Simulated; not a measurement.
SrMn2As2:

```
Sr As Mn
1.0
     4.07631    0.00000    0.00000
    -2.03815    3.53019    0.00000
     0.00000    0.00000    7.35147
Sr As Mn
1 2 2
Direct
  0.00000 0.00000 0.00000
  0.33333 0.66667 0.28204
  0.66667 0.33333 0.71796
  0.33333 0.66667 0.61232
  0.66667 0.33333 0.38768
```

The cell is a database's computed one.

| Property | Result |
| --- | --- |
| Program | unnamed code |
| Task | relaxation of cell and atoms |
| Functional | PBEsol |
| Dispersion | D4 |
| Potentials or basis | built-in PAW |
| Cutoff | 420 eV (not typed: the program's choice for these potentials) |
| k mesh | 8 × 8 × 4 |
| Occupations | fermi-dirac, width 0.05 eV |
| Spin | collinear spin, ferromagnetic start |
| Starting moments | [0.0, 0.0, 0.0, 4.0, 4.0] μB |

At the start: volume 21.16 Å³/atom.

Problem. Where does the relaxation end?

Solution. It ends after 7 steps and the volume is 19.11 Å³/atom (-9.7 %); space group P-3m1 (No. 164, to 0.05 Å); moment 4.49 μB per cell.

The path:
```
step  energy change (eV)  largest force (eV/Å)  volume (Å³)
   1              0.0000                0.3162       105.79
   2             -0.1752                0.5365        97.34
   3             -0.2038                0.3316        94.84
   4             -0.2130                0.0434        95.80
   5             -0.2134                0.0201        95.65
   6             -0.2135                0.0032        95.53
   7             -0.2123                0.0031        95.53
```

Final structure:
```xyz
5
Lattice="3.9100 0.0000 0.0000 -1.9550 3.3862 0.0000 0.0000 0.0000 7.2151" Properties=species:S:1:pos:R:3 pbc="T T T"
Sr    0.0000    0.0000    0.0000
As    0.0000    2.2574    2.0420
As    1.9550    1.1287    5.1730
Mn    0.0000    2.2574    4.3916
Mn    1.9550    1.1287    2.8235
```

Caveat: the plane-wave basis is chosen anew once the cell has moved, so the energies of steps on either side of that aren't comparable; only a ferromagnetic start was run, and an antiferromagnetic order may lie lower in energy; pairwise dispersion overbinds metals, which lowers pressure and volume; the PAW data sets come from PBE, with cores solved anew for the run's functional, which leaves a small shift of forces and pressure.

Timing: the PBEsol+D4 cell relaxation behind this (5 atoms in its input) took 75 s of wall time on 2 threads of Arm Neoverse V2, with a peak memory of 0.6 GiB. Launch command: `dft run input.yaml --threads 2 --pin off --max-ram 5632MiB --backend cpu --events-out ev --progress --plain --runs-dir out`. The host was shared with other jobs. The program was a development build.
